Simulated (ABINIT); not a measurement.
Runs of ABINIT 10.8.3 (patched build) on ScAs. Symmetry: Fm-3m, No. 225, cubic system. The conventional cell has a = 5.464 Å, b = 5.464 Å, c = 5.464 Å, α = 90.00°, β = 90.00°, γ = 90.00°. As (site symmetry m-3m) has 6 Sc at 2.73 Å as nearest neighbours. Around Sc (site symmetry m-3m) lie 6 As at 2.73 Å. 

| task | level | potentials or basis | spin | dispersion computed by | gap on the mesh (eV) | pressure (GPa) | V0 of scaled cells (Å³/atom) | B0 (GPa) |
| --- | --- | --- | --- | --- | --- | --- | --- | --- |
| equation of state | RPBE+D4 | JTH PAW PBE v2.0 | off | dftd4 4.3.1 | - | - | (a) | 93 |
| band structure | revPBE | JTH PAW PBE v2.0 | SOC, no magnetisation | - | none | 2.7 | - | - |
| band structure | AM05 | JTH PAW PBE v2.0 | SOC, no magnetisation | - | none | (b) | - | - |
| band structure | rPW86PBE | JTH PAW PBE v2.0 | off | - | none | 4.5 | - | - |
| band structure | WC | JTH PAW PBE v2.0 | SOC, no magnetisation | - | none | -2.3 | - | - |
| equation of state | revPBE+D4 | JTH PAW PBE v2.0 | off | dftd4 4.3.1 | - | - | 19.85 | 93 |
| band structure | PBEsol | JTH PAW PBE v2.0 sp | off | - | none | -2.4 | - | - |

Alike in all rows: cell as given; k mesh 8 × 8 × 8; cutoff (eV) 408; smearing fermi-dirac 0.05 eV.

Question: Estimate the missing entries.

Answer: (a) 19.79; (b) -2.6.

Caveats: the PAW data sets were made with another functional, which shifts forces and pressure a little; pressures at fixed basis lie under the slope of the energies (some runs); this set keeps more shells in the core, which shifts pressures and gaps (some runs).

A k mesh can miss the band edges, and rows without SOC leave out spin-orbit coupling on As.

A gap of «none» marks a metal or a gap under the smearing width.

The runs don't all hold the same shells in valence.

Wall times with 2 atoms in the input: PBEsol band structure, 47 s; rPW86PBE band structure, 1.7 min; RPBE+D4 equation of state, 2.7 min; revPBE+D4 equation of state, 2.8 min; AM05 band structure with spin-orbit coupling, 5.5 min; WC band structure with spin-orbit coupling, 6.1 min; revPBE band structure with spin-orbit coupling, 6.1 min. They ran on one thread of Intel Xeon Platinum 8259CL (Skylake/Cascade Lake). Launch command of the longest: `abinit run.abi > log 2>&1`. This isn't a like-for-like benchmark. The hosts were shared with other jobs.
